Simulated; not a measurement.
HgPt, DFT, LDA, PAW with the program's default frozen-core files, scalar-relativistic, run on 1 thread of Intel(R) Xeon(R) Platinum 8488C (Sapphire Rapids) on a shared host.

The geometry is COD entry 1523215, unchecked; take it as a test cell.

Command: `dft run input.yaml --threads 1 --pin off --max-ram 2048MiB --backend cpu --events-out ev --progress --plain --runs-dir out`

```yaml
crystal:
  lattice:
    - [2.971, 0.0, 0.0]
    - [0.0, 2.971, 0.0]
    - [0.0, 0.0, 3.825]
  atoms:
    - { symbol: Hg, position: [0.0, 0.0, 0.0] }
    - { symbol: Pt, position: [0.5, 0.5, 0.5] }
kpoints:
  mp_grid: { grid: [12, 12, 10] }
  band_path:
    path:
      - [0.0, 0.0, 0.0]
      - [0.0, 0.5, 0.0]
      - [0.5, 0.5, 0.0]
      - [0.0, 0.0, 0.0]
      - [0.0, 0.0, 0.5]
      - [0.0, 0.5, 0.5]
      - [0.5, 0.5, 0.5]
      - [0.0, 0.0, 0.5]
      - [0.0, 0.5, 0.0]
    npoints: 5
scf:
  occupations: { method: fermi_dirac, width: 0.03 }
hamiltonian:
  xc: lda
  pseudopotentials: { kind: paw }
output:
  forces: true
  stress: true
  eigenvalues: true
  efg: { contact_densities: true }
```

Question: How large is the problem that the program sets up?

Answer: 168 irreducible k-points, 633 plane waves at Γ, 23 bands.

Question: Estimate the wall time and the peak memory.

Answer: 6.7 s of wall time for 7 SCF iterations, with a peak of 0.51 GiB. Times on shared machines scatter by tens of per cent.

Question: And the same cell and mesh by LAPW (all electrons), asked for forces, stress, eigenvalues and the same band path, on the same hardware?

Answer: 54 s, peak memory 0.94 GiB.
